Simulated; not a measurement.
Space group P-3m1 (No. 164). a = 4.156 Å, b = 4.156 Å, c = 5.083 Å, α = 90.00°, β = 90.00°, γ = 120.00°
```tsv
atom	site	symmetry	x	y	z
Te	2d	3m.	0.6667	0.3333	0.2891
Au	1a	-3m.	0.0000	0.0000	0.0000
```

Equation of state of this Te₂Au structure (not necessarily the ground state), with shape and atoms relaxed at each volume where symmetry leaves them free. It has no gap at any of these volumes. The calculation used DFT PBEsol, scalar-relativistic, plane waves, PAW.

Settings: cutoff 420 eV, Γ-centred mesh 12×12×8 on the computed 3-atom cell, Gaussian smearing of 0.10 eV; no spin polarisation.

| V (Å³/atom) | E − E(largest V) (meV/atom) | P (GPa) |
| --- | --- | --- |
| 22.302 | 66.87 | 14.25 |
| 23.062 | 10.44 | 9.66 |
| 23.822 | -25.97 | 5.82 |
| 24.583 | -45.71 | 2.64 |
| 25.343 | -51.60 | -0.01 |
| 26.103 | -46.09 | -2.18 |
| 26.864 | -31.24 | -3.95 |
| 27.877 | 0.00 | -5.77 |

Q: Fit a third-order Birch–Murnaghan equation to E(V).

A: V0 = 25.33 Å³/atom, B0 = 80 GPa, B0' = 5.4.

Spin-orbit coupling is left out, which matters for the bands of heavy elements.

Cost: 5 of the runs behind this (inputs of 3 atoms) took 90 s to 8.2 min of wall time each (median 97 s), on one thread of Intel Xeon 6975P-C (Granite Rapids) or Intel Xeon Platinum 8259CL (Skylake/Cascade Lake). The hosts were shared with other jobs. The program was a development build.
